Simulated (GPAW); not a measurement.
The system is Ge.

```
Ge
1.0
     0.00000    2.82891    2.82891
     2.82891    0.00000    2.82891
     2.82891    2.82891    0.00000
Ge
2
Direct
  0.75000 0.75000 0.75000
  0.50000 0.50000 0.50000
```

* Program: GPAW 26.7.0
* Task: relaxation of cell and atoms
* Functional: BLYP
* Dispersion: D3(BJ)
* Potentials or basis: PAW data sets generated in the run's folder for this functional
* Cutoff: 600 eV
* Basis: pw
* k mesh: 8 × 8 × 8
* Occupations: fermi-dirac, width 0.05 eV
* Spin: no spin polarisation

At the start: pressure 2.5 GPa; volume 22.64 Å³/atom.

Question: Where does the relaxation end?

Answer: Over 4 steps the energy falls by 6.6 meV/atom and the volume is 23.53 Å³/atom (+3.9 %); space group Fd-3m (No. 227, to 0.05 Å).

Step by step:
```csv
step,energy change (eV),largest force (eV/Å),pressure (GPa),volume (Å³)
1,0.0000,0.0000,2.47,45.28
2,-0.0047,0.0000,1.95,45.62
3,-0.0132,0.0000,0.13,46.96
4,-0.0133,0.0000,0.01,47.05
```

Final structure:
```xyz
2
Lattice="0.0000 2.8654 2.8654 2.8654 0.0000 2.8654 2.8654 2.8654 0.0000" Properties=species:S:1:pos:R:3 pbc="T T T"
Ge    4.2981    4.2981    4.2981
Ge    2.8654    2.8654    2.8654
```

The cell as given is a measured one (22.64 Å³/atom); BLYP+D3(BJ) puts the equilibrium volume +3.9 % from it, thermal expansion not counted.

Caveat: the real-space grid changes only in steps as the cell moves; pairwise dispersion overbinds metals, which lowers pressure and volume.

Cost: the BLYP+D3(BJ) cell relaxation behind this (2 atoms in its input) took 35 s (wall time) on one thread of Arm Neoverse V1. The host was shared with other jobs.
